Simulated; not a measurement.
# GaSe: equation of state with PBEsol

GaSe:

```
Se Ga
1.0
     1.88709    1.08951    8.70470
    -1.88709    1.08951    8.70470
     0.00000   -2.17902    8.70470
Se Ga
2 2
Cartesian
  0.0000 0.0000 15.0411
  0.0000 0.0000 19.7859
  0.0000 0.0000 24.9008
  0.0000 0.0000 1.2225
```

Measurements of this composition are mostly on another form, of space group No. 187.

```
Program             : unnamed code
Task                : equation of state
Functional          : PBEsol
Potentials or basis : built-in PAW
Cutoff              : 420 eV
Density cutoff      : 1680 eV
k mesh              : 8 × 8 × 8
Occupations         : fermi-dirac, width 0.05 eV
Spin                : no spin polarisation
```

```yaml
Equilibrium_volume: 26.57 Å³/atom
Bulk_modulus_at_fixed_shape_and_positions: 54 GPa
Pressure_derivative_of_the_bulk_modulus: 4.6
```

Energy against volume, from the lowest point:
| volume (Å³/atom) | energy (meV/atom) |
| --- | --- |
| 25.235 | 11.90 |
| 25.772 | 3.80 |
| 26.308 | 0.00 |
| 26.845 | 0.05 |
| 27.382 | 3.54 |
| 27.919 | 10.11 |
| 28.456 | 19.43 |

All runs of the series together: 39 s on 2 threads of Intel(R) Xeon(R) 6975P-C (Granite Rapids), with other jobs on the host.

Caveat: the cell was scaled at fixed shape and fractional positions, which overstates the stiffness of a crystal with free parameters, most of all of layers and chains.
